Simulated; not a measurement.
**B$_{2}$Ru: checking dH/dP = V**

Method: DFT PBEsol, scalar-relativistic, plane waves, PAW. Settings: 420 eV cutoff, 12×8×10 k-mesh, Gaussian smearing of 0.10 eV, no spin polarisation.

Reference structure (relaxed):

```yaml
crystal:
  lattice:
    - [2.85227, 0.00000, 0.00000]
    - [0.00000, 4.62303, 0.00000]
    - [0.00000, 0.00000, 4.02304]
  atoms:
    - { symbol: B, position: [0.00000, 0.80369, 0.36260] }
    - { symbol: B, position: [0.00000, 0.19631, 0.36260] }
    - { symbol: B, position: [0.50000, 0.30369, 0.63740] }
    - { symbol: B, position: [0.50000, 0.69631, 0.63740] }
    - { symbol: Ru, position: [0.00000, 0.00000, 0.84875] }
    - { symbol: Ru, position: [0.50000, 0.50000, 0.15125] }
```

Cell and atoms were relaxed at each target pressure within the start's symmetry (Pmmn), at zero temperature; other phases can be more stable under pressure. H = E + PV with P the target; E is the free energy at the smearing used, whose derivative the pressure is, per atom and counted from zero pressure.

| P (GPa) | V (Å³/atom) | E − E0 (meV) | H − H0 (meV) |
| --- | --- | --- | --- |
| 0 | 8.841 | 0.0 | 0.0 |
| 2 | 8.783 | 0.4 | 110.0 |
| 5 | 8.700 | 2.2 | 273.7 |
| 10 | 8.569 | 8.3 | 543.1 |
| 20 | 8.335 | 30.0 | 1070.5 |
| 40 | 7.945 | 102.1 | 2085.7 |

Q: Thermodynamics gives dH/dP = V along a relaxed path. Integrate V over P by the trapezoid rule and compare with the computed enthalpies.

A: With 1 eV/Å³ = 160.22 GPa, each step adds the mean volume times ΔP / 160.22:
| P (GPa) | ∫V dP (meV) | H − H0 (meV) | difference (meV) |
| --- | --- | --- | --- |
| 2 | 110.0 | 110.0 | 0.0 |
| 5 | 273.7 | 273.7 | 0.0 |
| 10 | 543.1 | 543.1 | 0.0 |
| 20 | 1070.7 | 1070.5 | 0.2 |
| 40 | 2086.8 | 2085.7 | 1.1 |

V(P) curves upward, so the trapezoid rule runs high; integrating a smooth curve through the same points (P as a polynomial of degree 4 in ln V) puts that excess at about 1.1 meV at 40 GPa, against the 1.1 meV found.

Q: At 40 GPa, how much of the enthalpy change is stored energy and how much is the PV term?

A: E rises by 102 meV/atom and PV is 40 × 7.945 / 160.22 = 1984 meV/atom, so PV makes 95 % of ΔH. So between rival structures at high pressure a small difference in volume can outweigh the difference in energy: 1 % of this volume is worth 19.8 meV/atom at this pressure.

Q: What bulk modulus do the lowest pressures give, and how is the compression shared among the axes?

A: From the pressures that the runs reached, -2.01 GPa (8.902 Å³) and 2.01 GPa (8.783 Å³), B = −ΔP/Δln V = 4.02 / 0.0134 = 300 GPa, a mean over that range. The linear compressibilities −Δln(length)/ΔP are 1.39 along a, 1.07 along b, 0.87 along c (in TPa⁻¹). With fixed angles they add up to 1/B: 3.33 against 3.33. Softest: a, at 42 % of the volume change per axis.

Cost: 7 of the runs behind this (inputs of 6 atoms) took 73 s to 2.4 min of wall time each (median 98 s), on one thread of Arm Neoverse V1 or Intel Xeon Platinum 8259CL (Skylake/Cascade Lake). For example: PBEsol cell relaxation, 2.4 min. Launch command: `dft run input.yaml --threads 1 --pin off --max-ram 2560MiB --backend cpu --events-out ev --progress --plain --runs-dir out`. The hosts were shared, so the times are rough. The program was a development build.
